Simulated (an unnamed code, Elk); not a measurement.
Do two all-electron codes agree on LaGa$_{2}$?

```
La Ga
1.0
     4.30920    0.00000    0.00000
    -2.15460    3.73188    0.00000
     0.00000    0.00000    4.42510
La Ga
1 2
Cartesian
  0.0000 0.0000 0.0000
  2.1546 1.2440 2.2125
  0.0000 2.4879 2.2125
```

Atoms are numbered in the order listed.

Structure: COD 8101139, as refined from experiment and not relaxed.

Spin–orbit coupling is left out, though it moves levels of the heavy atoms by tenths of an eV or more.

Methods: DFT, PBE, all-electron LAPW, scalar-relativistic (unnamed code); DFT, PBE, all-electron APW+lo, Dirac cores, scalar-relativistic bands (Elk 11.2.3 with local patches).

For LAPW: a Γ-centred 11×11×9 k mesh, Fermi–Dirac smearing of 0.05 eV, basis error target 0.5 meV/atom, no spin polarisation. Elk uses a Γ-centred 8×8×7 k mesh, Fermi–Dirac smearing of 0.0544 eV, R·Kmax = 8 on the mean sphere radius, lmax = 10; local orbitals for empty d or f shells were added to the species files.

Levels are in eV from the Fermi level of each run, named by the unnamed code's filling and matched by band index.

| quantity | unnamed code | Elk | difference |
| --- | --- | --- | --- |
| third level below zero at H (0.333, 0.333, 0.500) | -1.791 | -1.800 | -0.009 |
| highest filled level at H (0.333, 0.333, 0.500) | -0.558 | -0.562 | -0.004 |
| lowest empty level at H (0.333, 0.333, 0.500) | 1.962 | 1.971 | +0.009 |
| third empty level at H (0.333, 0.333, 0.500) | 2.100 | 2.106 | +0.006 |
| third level below zero at L (0.500, 0.000, 0.500) | -1.929 | -1.940 | -0.011 |
| highest filled level at L (0.500, 0.000, 0.500) | -0.189 | -0.195 | -0.006 |
| lowest empty level at L (0.500, 0.000, 0.500) | 1.566 | 1.571 | +0.005 |
| third empty level at L (0.500, 0.000, 0.500) | 2.151 | 2.162 | +0.011 |
| third level below zero at A (0.000, 0.000, 0.500) | -14.088 | -14.061 | +0.027 |
| highest filled level at A (0.000, 0.000, 0.500) | -3.370 | -3.374 | -0.004 |
| lowest empty level at A (0.000, 0.000, 0.500) | 0.345 | 0.338 | -0.007 |
| third empty level at A (0.000, 0.000, 0.500) | 0.994 | 0.988 | -0.006 |

(1) How closely do the listed levels (all under 8 eV) agree, and where least?

Results:

(1) On average within 9 meV; the largest difference is 27 meV, for the third level below zero at A (0.000, 0.000, 0.500). Mesh, smearing or basis can differ between the runs, so the differences give a measure of numerical error and don't rank the programs.

Wall time of the runs with 3 atoms in the input: unnamed code, 96 s on one thread (processor not recorded). Some hosts were shared, so the times are rough. The unnamed code was a development build.
